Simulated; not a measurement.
## VSi7O16: what a change of hamiltonian.hubbard does

Level of theory: PBE, collinear spin, scalar-relativistic; plane waves to 420 eV (PAW set soft_2), k-mesh 2×2×2 shifted by half a step. These are the settings of the reference run.

Cell:

```
cell
1.0
     5.0263   -5.0263    0.0000
    -5.0263   -5.0263    0.0000
     0.0000    0.0000   -7.3717
V Si O
1 7 16
Direct
  0.5000 0.5000 0.0000
  0.0000 0.5000 0.5037
  0.0000 0.0000 0.0000
  0.5000 0.0000 0.4963
  0.7579 0.2422 0.2589
  0.2422 0.2421 0.7411
  0.2421 0.7578 0.2589
  0.7578 0.7579 0.7411
  0.9277 0.3238 0.3810
  0.4218 0.3178 0.8685
  0.4238 0.8258 0.3734
  0.9239 0.8284 0.8740
  0.8284 0.0761 0.1260
  0.3238 0.0723 0.6190
  0.3178 0.5782 0.1315
  0.8258 0.5762 0.6266
  0.6822 0.4218 0.1315
  0.1742 0.4238 0.6266
  0.1716 0.9239 0.1260
  0.6762 0.9277 0.6190
  0.5762 0.1742 0.3734
  0.0761 0.1716 0.8740
  0.0723 0.6762 0.3810
  0.5782 0.6822 0.8685
```

The cell has the charge +1 over a uniform background. The reference run of this cell is solved again as a single point with these keys changed:

| key | reference run | changed run |
| --- | --- | --- |
| hamiltonian.hubbard | not typed | {sites: [{species: V, l: d, u_eff: 2.0}], double_counting: fll} |

Problem. Does this change matter?

Solution. 

| quantity | reference run | changed run |
| --- | --- | --- |
| largest force (eV/Å) | 0.03 | 0.10 |
| gap on the mesh (eV) | 3.02 | 3.10 |

The Hamiltonian isn't the same, so energies aren't compared. It took 18 iterations.

Caveats: the reference run: net starting moment lost; a single point, atoms not relaxed again; a change of U can also leave the f or d shell in another state; semilocal functionals make gaps too small and can close them.

Timing: 6 timed runs behind this took 1.4 to 30 s of wall time each (median 5.5 s), on 8 threads of Arm Neoverse V2. Of these: PBE single point (24 atoms), 1.4 s; PBE cell relaxation (6 atoms), 7 s; PBE relaxation (24 atoms), 16 s; PBE phonon run, 30 s. Launch command: `dft run input.yaml --threads 8 --pin off --max-ram 16384MiB --backend cpu --events-out ev --progress --plain --runs-dir out`. The times give a sense of scale, and aren't a controlled comparison. The hosts were shared with other jobs. The program was a development build.
